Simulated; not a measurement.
Runs of the program on ScAs. It takes space group Fm-3m (No. 225, cubic). The conventional cell has a = 5.464 Å, b = 5.464 Å, c = 5.464 Å, α = 90.00°, β = 90.00°, γ = 90.00°. As (site symmetry m-3m) has 6 Sc at 2.73 Å as nearest neighbours. Sc (site symmetry m-3m) has 6 As at 2.73 Å as nearest neighbours.

```csv
task,level,cell,cutoff (eV),pressure (GPa),relaxed volume (Å³/atom)
relaxation of cell and atoms,revPBE,relaxed,-,0.0,(a)
relaxation of cell and atoms,revPBE+D4,relaxed,-,0.0,19.85
relaxation of cell and atoms,RPBE+D3(BJ),relaxed,-,0.0,16.41
band structure,PBEsol,as given,233,-2.5,-
```

Alike in all rows: potentials or basis all-electron LAPW, scalar-relativistic; no spin polarisation; k mesh 8 × 8 × 8; smearing fermi-dirac 0.05 eV; basis error allowed 0.001 eV/atom.

Estimate the missing entries.

(a) 21.05.

Caveats: the volume moved by over 15 % (some runs); the volume moved by -20 % from the deposited cell, more than functionals usually miss (some runs).

Runs at the PBE level aren't shown here.

Wall times with 2 atoms in the input: PBEsol band structure, 11 s; revPBE cell relaxation, 22 s; revPBE+D4 cell relaxation, 23 s; RPBE+D3(BJ) cell relaxation, 29 s. They ran on one thread of Arm Neoverse V1. This isn't a like-for-like benchmark. The hosts were shared, and the program was a development build.
